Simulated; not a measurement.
Mo: one input, then a changed one

The cell is COD entry 9011605, as deposited and not checked against the literature; nothing was relaxed. It is an old determination, and later ones may differ.

First run: DFT, PBEsol, PAW with the program's default frozen-core files, scalar-relativistic.

Command: `dft run input.yaml --threads 1 --pin off --max-ram 2048MiB --backend cpu --events-out ev --progress --plain --runs-dir out` The run took 3.2 s on 1 thread of Arm Neoverse V1, with other jobs on the host, peak memory 0.33 GiB.

```yaml
crystal:
  lattice:
    - [-1.571, 1.571, 1.571]
    - [1.571, -1.571, 1.571]
    - [1.571, 1.571, -1.571]
  atoms:
    - { symbol: Mo, position: [0.0, 0.0, 0.0] }
kpoints:
  mp_grid: { grid: [16, 16, 16] }
  band_path:
    path:
      - [0.0, 0.0, 0.0]
      - [0.5, -0.5, 0.5]
      - [0.0, 0.0, 0.5]
      - [0.0, 0.0, 0.0]
      - [0.25, 0.25, 0.25]
      - [0.5, -0.5, 0.5]
      - [0.25, 0.25, 0.25]
      - [0.0, 0.0, 0.5]
    npoints: 5
scf:
  occupations: { method: fermi_dirac, width: 0.05 }
hamiltonian:
  xc: pbesol
  pseudopotentials: { kind: paw }
output:
  forces: true
  stress: true
  eigenvalues: true
  efg: { contact_densities: true }
```

Result: converged; pressure -3.39 GPa; no gap on the k mesh; 6 SCF iterations.

The input is then changed:

```diff
@@ -29,3 +29,10 @@
   eigenvalues: true
   efg: { contact_densities: true }
+  write_density: true
+  write_potential: true
+  elf: true
+  volumetric_format: npy
+accuracy: medium
+basis:
+  ecutwfc: "25.7 Ry"
```

Q: Predict the outcome of the changed run.

A: It converged; energy at zero smearing +3.5 meV/atom from the first run; pressure -3.40 GPa; no gap on the k mesh; 6 SCF iterations.
